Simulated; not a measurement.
# Equilibrium volume of NiHg by functional

```
Ni Hg
1.0
     3.10170    0.00000    0.00000
     0.00000    3.10170    0.00000
     0.00000    0.00000    3.25815
Ni Hg
1 1
Cartesian
  1.5508 1.5508 1.6291
  0.0000 0.0000 0.0000
```

The cell is the one relaxed in the Materials Project (mp-1057320), not relaxed further here; entries there can be hypothetical.

Spin polarisation is left out, and whether a magnetic state lies lower isn't shown here.

No spin–orbit coupling, which matters for the heavy atoms here.

All-electron LAPW, scalar-relativistic.

Sampling and basis: a Γ-centred 11×11×10 k mesh, Fermi–Dirac smearing of 0.05 eV, basis error target 0.25 meV/atom, no spin polarisation.

With r²SCAN, a Birch–Murnaghan fit over five volumes gives V0 = 15.06 Å³/atom, B0 = 140.4 GPa and B0′ = 5.50. At the listed cell (15.67 Å³/atom) the functionals give these pressures:

```tsv
functional	P (GPa)
r²SCAN	-5.01
LDA	-12.43
PBEsol	-7.81
PBE	-0.44
```

(1) Taking the stiffness at this cell, B = B0 + B0′P = 112.8 GPa, to hold for all functionals, estimate each one's zero-pressure volume for this shape.

Results:

(1) Murnaghan's form from the cell, V0 = V (1 − B0′P/B)^(−1/B0′), gives PBEsol 14.78, PBE 15.61 Å³/atom, against 15.06 for r²SCAN; in length, PBEsol -0.6 %, PBE +1.2 % from r²SCAN. Each functional's own stiffness differs, by 20 to 30 % at times, and the shifts of volume are uncertain by as much. LDA lies too far from zero pressure for this estimate.

Cost: 8 timed runs behind this (inputs of 2 atoms) took 65 s to 2 min of wall time each (median 76 s), on one thread of Arm Neoverse V1 (where recorded). Some hosts were shared with other jobs. The program was a development build.
